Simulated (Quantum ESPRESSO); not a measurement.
# Mn (Im-3m) in Quantum ESPRESSO: reference runs

Aim: a first look at Mn with PBE, on the cell as given and on a disturbed one.

Everything below comes from runs of Quantum ESPRESSO 7.5. Logs are shortened: lines on timing, memory, paths and dates and some standing lists are left out, and cuts for length are marked.

## Step 1: The crystal as given

It takes space group Im-3m (No. 229, cubic). Conventional cell: a = 3.081 Å, b = 3.081 Å, c = 3.081 Å, α = 90.00°, β = 90.00°, γ = 90.00°. Mn (site symmetry m-3m) is surrounded by 8 Mn at 2.67 Å.

This isn't the form of Mn at room conditions, which is a 58-atom cubic cell.

## Step 2: Single point, PBE, collinear spin, ferromagnetic start

File pw.in:

```
&CONTROL
  calculation = 'scf'
  prefix = 'pwscf'
  outdir = './tmp'
  pseudo_dir = './pseudo'
  tprnfor = .true.
  tstress = .true.
  disk_io = 'nowf'
/
&SYSTEM
  ibrav = 0
  nat = 1
  ntyp = 1
  ecutwfc = 65
  ecutrho = 780
  nbnd = 16
  occupations = 'smearing'
  smearing = 'fd'
  degauss = 0.00367493
  nspin = 2
  starting_magnetization(1) = 0.2667
/
&ELECTRONS
  conv_thr = 2d-10
  electron_maxstep = 120
  mixing_beta = 0.3
/
ATOMIC_SPECIES
Mn    54.9380 mn_pbe_v1.5.uspp.F.UPF
CELL_PARAMETERS angstrom
  -1.5405000000    1.5405000000    1.5405000000
   1.5405000000   -1.5405000000    1.5405000000
   1.5405000000    1.5405000000   -1.5405000000
ATOMIC_POSITIONS crystal
Mn     0.0000000000    0.0000000000    0.0000000000
K_POINTS automatic
12 12 12 0 0 0
```

Potentials or basis: SSSP 1.3 efficiency PBE.

Run with:

```
> OMP_NUM_THREADS=1 pw.x -in pw.in > pw.out
```

pw.out:

```text
This program is part of the open-source Quantum ESPRESSO suite
     for quantum simulation of materials; please cite
         "P. Giannozzi et al., J. Phys.:Condens. Matter 21 395502 (2009);
         "P. Giannozzi et al., J. Phys.:Condens. Matter 29 465901 (2017);
         "P. Giannozzi et al., J. Chem. Phys. 152 154105 (2020);
     in publications or presentations arising from this work. More details at

     Message from routine setup:
     using ibrav=0 with symmetry is DISCOURAGED, use correct ibrav instead

     Subspace diagonalization in iterative solution of the eigenvalue problem:
     a serial algorithm will be used

     G-vector sticks info
     --------------------
     sticks:   dense  smooth     PW     G-vecs:    dense   smooth      PW
     Sum        1489     487    181                36273     6963    1601

     Using Slab Decomposition

     bravais-lattice index     =            0
     lattice parameter (alat)  =       5.0422  a.u.
     unit-cell volume          =      98.6829 (a.u.)^3
     number of atoms/cell      =            1
     number of atomic types    =            1
     number of electrons       =        15.00
     number of Kohn-Sham states=           16
     kinetic-energy cutoff     =      65.0000  Ry
     charge density cutoff     =     780.0000  Ry
     scf convergence threshold =      2.0E-10
     mixing beta               =       0.3000
     number of iterations used =            8  plain     mixing
     Exchange-correlation=  SLA  PW   PBX  PBC
                           (   1   4   3   4   0   0   0)

     celldm(1)=   5.042213  celldm(2)=   0.000000  celldm(3)=   0.000000
     celldm(4)=   0.000000  celldm(5)=   0.000000  celldm(6)=   0.000000

     crystal axes: (cart. coord. in units of alat)
               a(1) = (  -0.577350   0.577350   0.577350 )
               a(2) = (   0.577350  -0.577350   0.577350 )
               a(3) = (   0.577350   0.577350  -0.577350 )

     reciprocal axes: (cart. coord. in units 2 pi/alat)
               b(1) = (  0.000000  0.866025  0.866025 )
               b(2) = (  0.866025  0.000000  0.866025 )
               b(3) = (  0.866025  0.866025  0.000000 )

     PseudoPot. # 1 for Mn read from file:
     mn_pbe_v1.5.uspp.F.UPF
     Pseudo is Ultrasoft + core correction, Zval = 15.0
     Generated by new atomic code, or converted to UPF format
     Using radial grid of  859 points,  6 beta functions with:
                l(1) =   0
                l(2) =   0
                l(3) =   1
                l(4) =   1
                l(5) =   2
                l(6) =   2
     Q(r) pseudized with  8 coefficients,  rinner =    0.950   0.950   0.950
                                                       0.950   0.950

     atomic species   valence    mass     pseudopotential
     Mn               15.00    54.93800     Mn( 1.00)

     Starting magnetic structure
     atomic species   magnetization
     Mn              0.267

     48 Sym. Ops., with inversion, found

   Cartesian axes

     site n.     atom                  positions (alat units)
         1        Mn     tau(   1) = (   0.0000000   0.0000000   0.0000000  )

     number of k points=    72  Fermi-Dirac smearing, width (Ry)=  0.0037
                       cart. coord. in units 2pi/alat
        k(    1) = (   0.0000000   0.0000000   0.0000000), wk =   0.0005787
        k(    2) = (   0.0721688   0.0721688   0.0000000), wk =   0.0069444
        k(    3) = (   0.1443376   0.1443376   0.0000000), wk =   0.0069444
        k(    4) = (   0.2165064   0.2165064   0.0000000), wk =   0.0069444
        k(    5) = (   0.2886751   0.2886751   0.0000000), wk =   0.0069444
        k(    6) = (   0.3608439   0.3608439   0.0000000), wk =   0.0069444
        k(    7) = (  -0.4330127  -0.4330127   0.0000000), wk =   0.0034722
        k(    8) = (   0.1443376   0.0721688   0.0721688), wk =   0.0138889
        k(    9) = (   0.2165064   0.1443376   0.0721688), wk =   0.0277778
        k(   10) = (   0.2886751   0.2165064   0.0721688), wk =   0.0277778
        k(   11) = (   0.3608439   0.2886751   0.0721688), wk =   0.0277778
        k(   12) = (   0.4330127   0.3608439   0.0721688), wk =   0.0277778
        k(   13) = (   0.2886751   0.1443376   0.1443376), wk =   0.0138889
        k(   14) = (   0.3608439   0.2165064   0.1443376), wk =   0.0277778
        k(   15) = (   0.4330127   0.2886751   0.1443376), wk =   0.0277778
        k(   16) = (   0.5051815   0.3608439   0.1443376), wk =   0.0138889
        k(   17) = (   0.4330127   0.2165064   0.2165064), wk =   0.0138889
        k(   18) = (   0.5051815   0.2886751   0.2165064), wk =   0.0277778
        k(   19) = (   0.5773503   0.2886751   0.2886751), wk =   0.0046296
        k(   20) = (   0.1443376   0.1443376   0.1443376), wk =   0.0046296
        k(   21) = (   0.2165064   0.2165064   0.1443376), wk =   0.0138889
        k(   22) = (   0.2886751   0.2886751   0.1443376), wk =   0.0138889
        k(   23) = (   0.3608439   0.3608439   0.1443376), wk =   0.0138889
        k(   24) = (   0.4330127   0.4330127   0.1443376), wk =   0.0069444
        k(   25) = (  -0.0000000  -0.0000000   0.1443376), wk =   0.0034722
        k(   26) = (   0.2886751   0.2165064   0.2165064), wk =   0.0138889
        k(   27) = (   0.3608439   0.2886751   0.2165064), wk =   0.0277778
        k(   28) = (   0.4330127   0.3608439   0.2165064), wk =   0.0277778
        k(   29) = (   0.0000000  -0.0721688   0.2165064), wk =   0.0138889
        k(   30) = (   0.4330127   0.2886751   0.2886751), wk =   0.0138889
        k(   31) = (   0.5051815   0.3608439   0.2886751), wk =   0.0138889
        k(   32) = (   0.0000000  -0.1443376   0.2886751), wk =   0.0138889
        k(   33) = (   0.0721688  -0.0721688   0.2886751), wk =   0.0138889
        k(   34) = (  -0.0000000  -0.2165064   0.3608439), wk =   0.0138889
        k(   35) = (   0.0721688  -0.1443376   0.3608439), wk =   0.0277778
        k(   36) = (   0.0000000  -0.2886751   0.4330127), wk =   0.0138889
        k(   37) = (   0.0721688  -0.2165064   0.4330127), wk =   0.0277778
        k(   38) = (   0.1443376  -0.1443376   0.4330127), wk =   0.0138889
        k(   39) = (  -0.8660254  -0.3608439  -0.3608439), wk =   0.0069444
        k(   40) = (  -0.7938566  -0.2886751  -0.3608439), wk =   0.0277778
        k(   41) = (  -0.7216878  -0.2165064  -0.3608439), wk =   0.0277778
        k(   42) = (  -0.7216878  -0.2886751  -0.2886751), wk =   0.0138889
        k(   43) = (  -0.6495191  -0.2165064  -0.2886751), wk =   0.0138889
        k(   44) = (   0.2886751   0.2886751   0.2886751), wk =   0.0046296
        k(   45) = (   0.3608439   0.3608439   0.2886751), wk =   0.0138889
        k(   46) = (   0.4330127   0.4330127   0.2886751), wk =   0.0069444
        k(   47) = (   0.0000000   0.0000000   0.2886751), wk =   0.0034722
        k(   48) = (   0.4330127   0.3608439   0.3608439), wk =   0.0138889
        k(   49) = (   0.0000000  -0.0721688   0.3608439), wk =   0.0138889
        k(   50) = (  -0.0000000  -0.1443376   0.4330127), wk =   0.0138889
        k(   51) = (   0.0721688  -0.0721688   0.4330127), wk =   0.0138889
        k(   52) = (   0.0000000  -0.2165064   0.5051815), wk =   0.0138889
        k(   53) = (   0.0721688  -0.1443376   0.5051815), wk =   0.0277778
        k(   54) = (  -0.8660254  -0.2886751  -0.2886751), wk =   0.0069444
        k(   55) = (  -0.7938566  -0.2165064  -0.2886751), wk =   0.0277778
        k(   56) = (  -0.7216878  -0.1443376  -0.2886751), wk =   0.0138889
        k(   57) = (  -0.7216878  -0.2165064  -0.2165064), wk =   0.0138889
        k(   58) = (   0.4330127   0.4330127   0.4330127), wk =   0.0011574
        k(   59) = (   0.0000000   0.0000000   0.4330127), wk =   0.0034722
        k(   60) = (  -0.0000000  -0.0721688   0.5051815), wk =   0.0138889
        k(   61) = (   0.0000000  -0.1443376   0.5773503), wk =   0.0138889
        k(   62) = (   0.0721688  -0.0721688   0.5773503), wk =   0.0138889
        k(   63) = (  -0.8660254  -0.2165064  -0.2165064), wk =   0.0069444
        k(   64) = (  -0.7938566  -0.1443376  -0.2165064), wk =   0.0277778
        k(   65) = (  -0.7216878  -0.1443376  -0.1443376), wk =   0.0046296
        k(   66) = (  -0.0000000  -0.0000000   0.5773503), wk =   0.0034722
        k(   67) = (   0.0000000  -0.0721688   0.6495191), wk =   0.0138889
        k(   68) = (  -0.8660254  -0.1443376  -0.1443376), wk =   0.0069444
        k(   69) = (  -0.7938566  -0.0721688  -0.1443376), wk =   0.0138889
        k(   70) = (   0.0000000   0.0000000   0.7216878), wk =   0.0034722
        k(   71) = (  -0.8660254  -0.0721688  -0.0721688), wk =   0.0069444
        k(   72) = (  -0.8660254  -0.8660254  -0.8660254), wk =   0.0005787

     Dense  grid:    36273 G-vectors     FFT dimensions: (  45,  45,  45)

     Smooth grid:     6963 G-vectors     FFT dimensions: (  25,  25,  25)

     Check: negative core charge=   -0.000020
     Generating pointlists ...
     new r_m :   0.4125 (alat units)  2.0799 (a.u.) for type    1

     Initial potential from superposition of free atoms

     starting charge      14.4999, renormalised to      15.0000
     Starting wfcs are   13 randomized atomic wfcs +    3 random wfcs

     Self-consistent Calculation

     iteration #  1     ecut=    65.00 Ry     beta= 0.30
     Davidson diagonalization with overlap
     ethr =  1.00E-02,  avg # of iterations =  5.6

     total energy              =    -210.86253969 Ry
     estimated scf accuracy    <       1.49956397 Ry

     total magnetization       =     2.18 Bohr mag/cell
     absolute magnetization    =     2.18 Bohr mag/cell

     iteration #  2     ecut=    65.00 Ry     beta= 0.30
     Davidson diagonalization with overlap
     ethr =  1.00E-02,  avg # of iterations =  1.4

     total energy              =    -211.14336871 Ry
     estimated scf accuracy    <       0.06661464 Ry

     total magnetization       =     3.50 Bohr mag/cell
     absolute magnetization    =     3.50 Bohr mag/cell

     iteration #  3     ecut=    65.00 Ry     beta= 0.30
     Davidson diagonalization with overlap
     ethr =  4.44E-04,  avg # of iterations =  1.9

     total energy              =    -211.15944508 Ry
     estimated scf accuracy    <       0.00596850 Ry

     total magnetization       =     3.29 Bohr mag/cell
     absolute magnetization    =     3.29 Bohr mag/cell

     iteration #  4     ecut=    65.00 Ry     beta= 0.30
     Davidson diagonalization with overlap
     ethr =  3.98E-05,  avg # of iterations =  2.2

     total energy              =    -211.16033449 Ry
     estimated scf accuracy    <       0.00064876 Ry

     total magnetization       =     3.26 Bohr mag/cell
     absolute magnetization    =     3.27 Bohr mag/cell

     iteration #  5     ecut=    65.00 Ry     beta= 0.30
     Davidson diagonalization with overlap
     ethr =  4.33E-06,  avg # of iterations =  2.2

     total energy              =    -211.16055862 Ry
     estimated scf accuracy    <       0.00010627 Ry

     total magnetization       =     3.21 Bohr mag/cell
     absolute magnetization    =     3.23 Bohr mag/cell

     iteration #  6     ecut=    65.00 Ry     beta= 0.30
     Davidson diagonalization with overlap
     ethr =  7.08E-07,  avg # of iterations =  1.8

     total energy              =    -211.16060023 Ry
     estimated scf accuracy    <       0.00004740 Ry

     total magnetization       =     3.18 Bohr mag/cell
     absolute magnetization    =     3.21 Bohr mag/cell

     iteration #  7     ecut=    65.00 Ry     beta= 0.30
     Davidson diagonalization with overlap
     ethr =  3.16E-07,  avg # of iterations =  1.3

     total energy              =    -211.16062249 Ry
     estimated scf accuracy    <       0.00004953 Ry

     total magnetization       =     3.14 Bohr mag/cell
     absolute magnetization    =     3.16 Bohr mag/cell

     iteration #  8     ecut=    65.00 Ry     beta= 0.30
     Davidson diagonalization with overlap
     ethr =  3.16E-07,  avg # of iterations =  1.9

     total energy              =    -211.16067684 Ry
     estimated scf accuracy    <       0.00000445 Ry

     total magnetization       =     3.10 Bohr mag/cell
     absolute magnetization    =     3.13 Bohr mag/cell

     iteration #  9     ecut=    65.00 Ry     beta= 0.30
     Davidson diagonalization with overlap
     ethr =  2.97E-08,  avg # of iterations =  1.0

     total energy              =    -211.16066276 Ry
     estimated scf accuracy    <       0.00000149 Ry

     total magnetization       =     3.10 Bohr mag/cell
     absolute magnetization    =     3.13 Bohr mag/cell

     iteration # 10     ecut=    65.00 Ry     beta= 0.30
     Davidson diagonalization with overlap
     ethr =  9.96E-09,  avg # of iterations =  2.0

     total energy              =    -211.16068477 Ry
     estimated scf accuracy    <       0.00000121 Ry

     total magnetization       =     3.08 Bohr mag/cell
     absolute magnetization    =     3.10 Bohr mag/cell

     iteration # 11     ecut=    65.00 Ry     beta= 0.30
     Davidson diagonalization with overlap
     ethr =  8.08E-09,  avg # of iterations =  2.0

     total energy              =    -211.16068735 Ry
     estimated scf accuracy    <       0.00000053 Ry

     total magnetization       =     3.09 Bohr mag/cell
     absolute magnetization    =     3.11 Bohr mag/cell

     iteration # 12     ecut=    65.00 Ry     beta= 0.30
     Davidson diagonalization with overlap
     ethr =  3.51E-09,  avg # of iterations =  1.5

     total energy              =    -211.16068798 Ry
     estimated scf accuracy    <       0.00000006 Ry

     total magnetization       =     3.08 Bohr mag/cell
     absolute magnetization    =     3.11 Bohr mag/cell

     iteration # 13     ecut=    65.00 Ry     beta= 0.30
     Davidson diagonalization with overlap
     ethr =  3.70E-10,  avg # of iterations =  2.0

     total energy              =    -211.16068818 Ry
     estimated scf accuracy    <          3.5E-10 Ry

     total magnetization       =     3.09 Bohr mag/cell
     absolute magnetization    =     3.11 Bohr mag/cell

     iteration # 14     ecut=    65.00 Ry     beta= 0.30
     Davidson diagonalization with overlap
     ethr =  2.35E-12,  avg # of iterations =  1.8

     Magnetic moment per site  (integrated on atomic sphere of radius R)
     atom   1 (R=0.413)  charge= 13.5220  magn=  3.0173

     End of self-consistent calculation

     Number of k-points >= 100: set verbosity='high' to print the bands.

     the Fermi energy is    14.1058 ev

!    total energy              =    -211.16068818 Ry
     estimated scf accuracy    <          7.8E-11 Ry
     smearing contrib. (-TS)   =      -0.00121712 Ry
     internal energy E=F+TS    =    -211.15947106 Ry

     The total energy is F=E-TS. E is the sum of the following terms:
     one-electron contribution =    -101.04143996 Ry
     hartree contribution      =      57.08355909 Ry
     xc contribution           =     -26.56385358 Ry
     ewald contribution        =    -140.63773661 Ry

     total magnetization       =     3.09 Bohr mag/cell
     absolute magnetization    =     3.11 Bohr mag/cell

     convergence has been achieved in  14 iterations

     Forces acting on atoms (cartesian axes, Ry/au):

     atom    1 type  1   force =     0.00000000    0.00000000    0.00000000

     Total force =     0.000000     Total SCF correction =     0.000000

     Computing stress (Cartesian axis) and pressure

          total   stress  (Ry/bohr**3)                   (kbar)     P=      -94.13
  -0.00063989   0.00000000   0.00000000          -94.13        0.00        0.00
   0.00000000  -0.00063989   0.00000000            0.00      -94.13        0.00
   0.00000000   0.00000000  -0.00063989            0.00        0.00      -94.13

=------------------------------------------------------------------------------=
   JOB DONE.
=------------------------------------------------------------------------------=
```

Run time: 52 s. Hardware: 1 thread of Intel Xeon Platinum 8488C (Sapphire Rapids), shared host; peak memory 0.21 GiB.

What came out:

- Free energy: -2872.9875 eV
- Pressure: -9.4 GPa
- Band gap on the k mesh: none (metal or under the smearing width)
- Net moment: 3.09 μB per cell
- Absolute moment: 3.11 μB per cell
- Site moments: Mn +3.02 μB
- Valence electrons inside the program's atomic spheres: Mn 13.52

Caveat: the cell was measured hot, at 1413 K.

## Step 3: Single point, PBE, collinear spin, ferromagnetic start (cell strained at random at fixed volume)

pw.in: that of step 2 with these lines changed.

```diff
@@ -30,7 +30,7 @@
 CELL_PARAMETERS angstrom
-  -1.5405000000    1.5405000000    1.5405000000
-   1.5405000000   -1.5405000000    1.5405000000
-   1.5405000000    1.5405000000   -1.5405000000
+  -1.5405700000    1.4943510000    1.5355400000
+   1.5252620000   -1.5216540000    1.5475350000
+   1.5801270000    1.5612110000   -1.5628430000
 ATOMIC_POSITIONS crystal
-Mn     0.0000000000    0.0000000000    0.0000000000
+Mn    -0.0393260000   -0.0327630000   -0.0306660000
 K_POINTS automatic
```

Potentials or basis: SSSP 1.3 efficiency PBE.

Run with:

```
> OMP_NUM_THREADS=1 pw.x -in pw.in > pw.out
```

Run time: 9.6 min. Hardware: 1 thread of Intel Xeon Platinum 8488C (Sapphire Rapids), shared host; peak memory 0.55 GiB.

It converged, with:

- Free energy: -2872.9842 eV
- Pressure: -9.3 GPa
- Band gap on the k mesh: none (metal or under the smearing width)
- Net moment: 3.09 μB per cell
- Absolute moment: 3.11 μB per cell
- Site moments: Mn +3.01 μB
- Valence electrons inside the program's atomic spheres: Mn 13.46

Stress tensor (GPa, compression positive):
```
-8.92 -1.89  0.71
-1.89 -9.70  1.28
 0.71  1.28 -9.25
```

Levels at points of the mesh, in eV from the Fermi level:
Spin up:
```csv
k point,band 6,band 7,band 8,band 9,band 10,band 11,band 12,band 13
"(0.00, 0.00, 0.00)",-1.96,-1.88,-1.72,-0.66,-0.59,20.63,20.83,21.41
"(0.00, 0.00, -0.50)",-2.78,-0.62,-0.41,0.03,0.33,5.57,15.54,16.62
"(0.00, -0.50, 0.00)",-2.69,-0.71,-0.52,0.21,0.40,5.82,15.17,16.86
"(0.00, -0.50, -0.50)",-2.81,-0.60,-0.42,0.13,0.36,5.71,15.31,16.42
"(-0.50, 0.00, 0.00)",-2.76,-0.65,-0.49,0.38,0.43,6.05,14.87,16.29
"(-0.50, 0.00, -0.50)",-2.71,-0.68,-0.48,0.08,0.35,5.64,15.61,16.72
"(-0.50, -0.50, 0.00)",-2.71,-0.70,-0.52,0.39,0.44,6.06,15.05,16.31
"(-0.50, -0.50, -0.50)",-3.75,0.04,0.19,0.26,7.70,7.93,8.24,13.30
```
Spin down:
```
              k point  band 3  band 4  band 5  band 6  band 7  band 8  band 9  band 10
   (0.00, 0.00, 0.00)  -45.47  -45.46   -6.90    0.78    0.91    1.11    2.41     2.51
  (0.00, 0.00, -0.50)  -45.56  -45.47   -2.33   -0.26    0.50    2.45    2.77     3.48
  (0.00, -0.50, 0.00)  -45.57  -45.46   -2.30   -0.13    0.69    2.32    2.65     3.53
 (0.00, -0.50, -0.50)  -45.56  -45.47   -2.31   -0.30    0.61    2.49    2.76     3.49
  (-0.50, 0.00, 0.00)  -45.58  -45.46   -2.26   -0.24    0.87    2.42    2.67     3.54
 (-0.50, 0.00, -0.50)  -45.56  -45.47   -2.32   -0.16    0.55    2.35    2.70     3.50
 (-0.50, -0.50, 0.00)  -45.58  -45.46   -2.26   -0.16    0.88    2.34    2.63     3.55
(-0.50, -0.50, -0.50)  -45.70  -45.65   -1.68   -1.65    3.15    3.28    3.33     8.54
```

Caveat: the cell was measured hot, at 1413 K.
